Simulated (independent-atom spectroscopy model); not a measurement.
Simulated survey. Each area is atoms × Dirac-Hartree-Slater cross section × dipole angular factor (unpolarised light) × TPP-2M mean free path, with flat transmission and tabulated elemental binding energies, so there are no chemical shifts. The TPP-2M gap parameter is set to 0, which shortens the paths if the solid is an insulator. At this photon energy non-dipole terms are ignored and TPP-2M is extrapolated. Listed are full shells bound by more than 14 eV, with kinetic energy above 150 eV and area above 1 % of the strongest (a doublet is listed only if both partners pass the cuts on binding and kinetic energy, and then whole if its stronger partner passes 1 %); Auger lines and the 2s levels of N, O and F are left out, and shallow levels are bands in real solids. Conditions: photon energy 2984.3 eV, 54.7° between source and analyser; density 5.113 g/cm³.

Q: Every element of the compound shows at least one peak. Which elements are present, and in what ratio?

```
binding energy (eV)  relative intensity
               30.5                 1.3
               58.9                14.5
               59.9                 7.6
               63.5                 5.4
              101.0                14.9
              532.0                52.9
              778.1               100.0
              793.2                52.4
              925.1                76.1
             1070.8                73.2
```

In this model the signal per atom, relative to the largest, is 0.732 for the peak at 1070.8, 1.00 for the peak at 778.1, 0.265 for the peak at 532.0.

A: NaCoO₂. Assignments: 30.5 Na 2p, 58.9 Co 3p3/2, 59.9 Co 3p1/2, 63.5 Na 2s, 101.0 Co 3s, 532.0 O 1s, 778.1 Co 2p3/2, 793.2 Co 2p1/2, 925.1 Co 2s, 1070.8 Na 1s. Intensity over signal per atom gives Na 73.2/0.732 ≈ 100, Co 100.0/1.00 ≈ 100, O 52.9/0.265 ≈ 200, in the ratio 1 : 1 : 2.
